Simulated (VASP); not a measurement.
Here is a VASP 6.6.1 calculation.

The input POSCAR:

```
NbRu
1.0
    3.1720544200      0.0000000000      0.0000000000
    0.0000000000      3.1720544200      0.0000000000
    0.0000000000      0.0000000000      3.1720544200
Ru Nb
1 1
Direct
    0.5000000000      0.5000000000      0.5000000000
    0.0000000000      0.0000000000      0.0000000000
```

File INCAR.step1:

```
  ALGO = Normal
  EDIFF = 1E-4
  ENCUT = 520
  GGA = PE
  ISMEAR = -1
  LASPH = T
  LCHARG = F
  LREAL = F
  LWAVE = T
  NBANDS = 20
  NELM = 100
  PREC = Accurate
  SIGMA = 0.1
```

File INCAR.step2:

```
  ALGO = Normal
  EDIFF = 1E-7
  ENCUT = 520
  ISIF = 2
  ISMEAR = -1
  ISTART = 1
  LASPH = T
  LCHARG = T
  LELF = T
  LMIXTAU = T
  LREAL = F
  LVHAR = T
  LWAVE = F
  METAGGA = R2SCAN
  NBANDS = 20
  NELM = 100
  PREC = Accurate
  SIGMA = 0.1
```

The input KPOINTS:

```
k-points
0
Gamma
  11 11 11
```

Potentials or basis: VASP PAW PBE potentials, release 64 (Ru_pv, Nb_sv).

Command:

```console
$ cat potpaw_PBE.64/Ru_pv/POTCAR potpaw_PBE.64/Nb_sv/POTCAR > POTCAR
$ cp INCAR.step1 INCAR
$ mpirun -np 1 vasp_std > vasp.out
$ cp INCAR.step2 INCAR
$ mpirun -np 1 vasp_std > vasp.out
```

**Question.** Predict the band gap on the k mesh.

**Answer.** None (metal or under the smearing width).

**Question.** Estimate the pressure.

**Answer.** -2.4 GPa.

Caveat: the PAW data sets were made with another functional, which shifts forces and pressure a little.

Run time: the r2SCAN single point behind this (2 atoms in its input) needed 56 s (wall time) on one MPI rank of Intel Xeon 6975P-C (Granite Rapids). The host was shared with other jobs.
